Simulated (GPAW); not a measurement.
ZrSeS:

```
Zr Se S
1.0
     3.75002    0.00000    0.00000
    -1.87501    3.24762    0.00000
     0.00000    0.00000    6.23482
Zr Se S
1 1 1
Direct
  0.00000 0.00000 0.01251
  0.66667 0.33333 0.75338
  0.33333 0.66667 0.23411
```

The cell comes from a database or a generator and needn't be the stable form of this composition.

Program: GPAW 26.7.0. Alike in all runs: task band structure; potentials or basis PAW data sets generated in the run's folder for this functional, pw; no spin polarisation; cell as given; k mesh 7 × 7 × 4; cutoff (eV) 600; smearing fermi-dirac 0.05 eV.

Problem. Order these runs on this cell by their band gap on the k mesh, lowest first.
A. level PBEsol+U; U Zr d U = 4 eV
B. level PBEsol+U; U Zr d U = 2 eV
C. level PBEsol+U; U Zr d U = 6 eV
D. level PBEsol
E. level PBEsol+U; U Zr d U = 3 eV

Solution. D (0.66 eV), B (0.95 eV), E (1.10 eV), A (1.26 eV), C (1.59 eV).

A k mesh can miss the band edges.

Wall time of the runs with 3 atoms in the input: PBEsol band structure, 2 min; PBEsol+U band structure (4 runs), 2 to 2.1 min each. They ran on one thread of Arm Neoverse V1. Each time covers all that its run computed. The hosts were shared, so the times are rough.
